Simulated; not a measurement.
CaGaN:

```xyz
6
Lattice="3.5700 0.0000 0.0000 0.0000 3.5700 0.0000 0.0000 0.0000 7.5580" Properties=species:S:1:pos:R:3 pbc="T T T"
Ga    1.7850    0.0000    6.9239
Ga    0.0000    1.7850    0.6341
Ca    1.7850    0.0000    2.6430
Ca    0.0000    1.7850    4.9150
N     1.7850    0.0000    5.0639
N     0.0000    1.7850    2.4941
```

| Item | Value |
| --- | --- |
| Program | unnamed code |
| Task | single point |
| Functional | PBE |
| Potentials or basis | built-in PAW |
| Cutoff | 420 eV (not typed: the program's choice for these potentials) |
| k mesh | 8 × 8 × 4 |
| Occupations | fermi-dirac, width 0.05 eV |
| Spin | no spin polarisation |

On this cell: pressure 0.9 GPa; largest force 0.139 eV/Å; band gap on the k mesh none (metal or under the smearing width).

The same run follows on a disturbed copy (atoms moved at random, drawn with an rms of 0.05 Å):

```
Ga Ca N
1.0
     3.57000    0.00000    0.00000
     0.00000    3.57000    0.00000
     0.00000    0.00000    7.55800
Ga Ca N
2 2 2
Direct
  0.51004 0.99625 0.91188
  0.00444 0.50101 0.07930
  0.50574 0.99402 0.34328
  0.00306 0.48973 0.65273
  0.50500 0.99750 0.67339
  0.98991 0.51424 0.33483
```

Q: What changes?

A: The energy (extrapolated to zero smearing) moves by +16.5 meV/atom; pressure 1.1 GPa; largest force 1.107 eV/Å; band gap on the k mesh none (metal or under the smearing width).

Forces in eV/Å, atoms in the order of the input:
```
Ga  -0.053 -0.018  1.052
Ga  -0.055  0.022  0.808
Ca  -0.136  0.169  0.488
Ca   0.041  0.132 -0.415
N   -0.020 -0.042 -0.881
N    0.223 -0.262 -1.052
```

Stress tensor (GPa, compression positive):
```
 1.29 -0.13  0.06
-0.13  1.27 -0.05
 0.06 -0.05  0.65
```

Time and hardware: of two timed runs behind this (PBE single point; inputs of 6 atoms), the shorter took 5.6 s of wall time and the longer 19 s, on 2 threads of Intel Xeon at 2.6 GHz (Ice Lake). Launch command: `dft run input.yaml --threads 2 --pin off --max-ram 5120MiB --backend cpu --events-out ev --progress --plain --runs-dir out`. The hosts were shared, so the times are rough. The program was a development build.
